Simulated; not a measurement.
The system is SiO2.

```
Si O
1.0
     5.06052    0.00000    0.00000
    -2.53026    4.38254    0.00000
     0.00000    0.00000    5.54135
Si O
3 6
Direct
  0.50000 0.00000 0.00000
  0.50000 0.50000 0.66667
  0.00000 0.50000 0.33333
  0.20861 0.79139 0.16667
  0.20861 0.41721 0.50000
  0.41721 0.20861 0.83333
  0.79139 0.20861 0.16667
  0.79139 0.58279 0.50000
  0.58279 0.79139 0.83333
```

The cell comes from a database or a generator and needn't be the stable form of this composition.

Base run:

```yaml
Program: an electronic-structure code
Functional: PBE0
Potentials_or_basis: built-in PAW
Cutoff: "420 eV (not typed: the program's choice for these potentials)"
k_mesh: 4 × 4 × 4
Occupations: fermi-dirac, width 0.05 eV
Spin: no spin polarisation
```

Its results: band gap on the k mesh 8.27 eV, indirect (least direct gap 8.47 eV); pressure 0.0 GPa; largest force 0.022 eV/Å.

Question: The run is repeated on the same cell with these changes: functional from PBE0 to HSE06. What comes out?

Answer: Band gap on the k mesh 7.51 eV, indirect (least direct gap 7.70 eV); pressure 0.1 GPa; largest force 0.017 eV/Å.

Caveats: the PAW data sets come from PBE, with cores solved anew for the run's functional, which leaves a small shift of forces and pressure; the thresholds are loose for stress.

A k mesh can miss the band edges.

Wall-clock times with 9 atoms in the input: PBE0 single point, 20 s; HSE06 single point, 24 s. They ran on one NVIDIA H100 GPU, with 2 threads of AMD EPYC 7R13 (Zen 3). The times give a sense of scale, and aren't a controlled comparison. The hosts were shared with other jobs. The program was a development build.
